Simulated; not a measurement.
# Ionic part of the dielectric constant of AlGaAs2, mode by mode

The calculation used an electronic-structure code, DFT PBEsol, scalar-relativistic, plane waves, PAW. Plane waves to 420 eV; Γ-centred k mesh 12×12×12; fixed occupations. No spin polarisation. Phonons by linear response, acoustic sum rule imposed.

It takes space group R3m (No. 160, trigonal). The conventional cell has a = 4.008 Å, b = 4.008 Å, c = 19.632 Å, α = 90.00°, β = 90.00°, γ = 120.00°. Around Al (site symmetry 3m) lie 4 As at 2.45 to 2.46 Å. Around Ga (site symmetry 3m) lie 4 As at 2.45 to 2.46 Å. As (site symmetry 3m) is surrounded by 3 Ga at 2.46 Å and 1 Al at 2.46 Å. Around As (site symmetry 3m) lie 3 Al at 2.45 Å and 1 Ga at 2.45 Å.

The run warned that the force constants aren't converged on this k mesh, so the frequencies and all that is formed from them are rough.

The primitive cell has V = 91.05 Å³ and ε∞,xx = 11.672. Each polar mode adds Δε = (4.92064×10⁷/V)·S/ν² along x, with S its oscillator strength in e²/amu, ν in cm⁻¹ and V in Å³.

Task: From these modes, find each Δε and ε0,xx.
| ν (cm⁻¹) | S_xx (e²/amu) |
| --- | --- |
| 63.7 | 0.0003 |
| 253.8 | 0.1133 |
| 354.4 | 0.2323 |

Result:
| ν (cm⁻¹) | Δε |
| --- | --- |
| 63.7 | 0.04 |
| 253.8 | 0.95 |
| 354.4 | 1.00 |

The sum is 1.990, so ε0,xx = 13.66; the run's tensor has 13.66.

Task: Where do the longitudinal modes lie for a wave vector along x?

Result: At 64, 262, 370 cm⁻¹. The Lyddane–Sachs–Teller product Π(ν_LO/ν_TO)² = 1.17 matches ε0/ε∞ = 1.17.

Whether AlGaAs2 exists in this form wasn't checked.

The static response along x is mostly electronic, and nearly all of the lattice part comes from the two upper modes, in roughly equal shares. By frequency these are probably the GaAs-like and AlAs-like transverse vibrations. The light Al atom lowers the reduced mass, which raises both the oscillator strength and the squared frequency. The mass therefore largely cancels in Δε, leaving the effective charges and bond stiffnesses, which are similar for the two cations. The lowest mode is probably a zone-boundary acoustic vibration of zinc blende folded back by the cation ordering. It gains only a faint dipole from the difference between Al and Ga.

The electronic value of 11.672 lies above those known for both GaAs and AlAs, most likely because the semilocal functional makes the gap too small and the electrons too polarisable. The Lyddane–Sachs–Teller agreement shows internal consistency, not accuracy, since both sides rest on the same modes and electronic screening. Nothing here gives the response along the trigonal axis, so the dielectric anisotropy remains open.
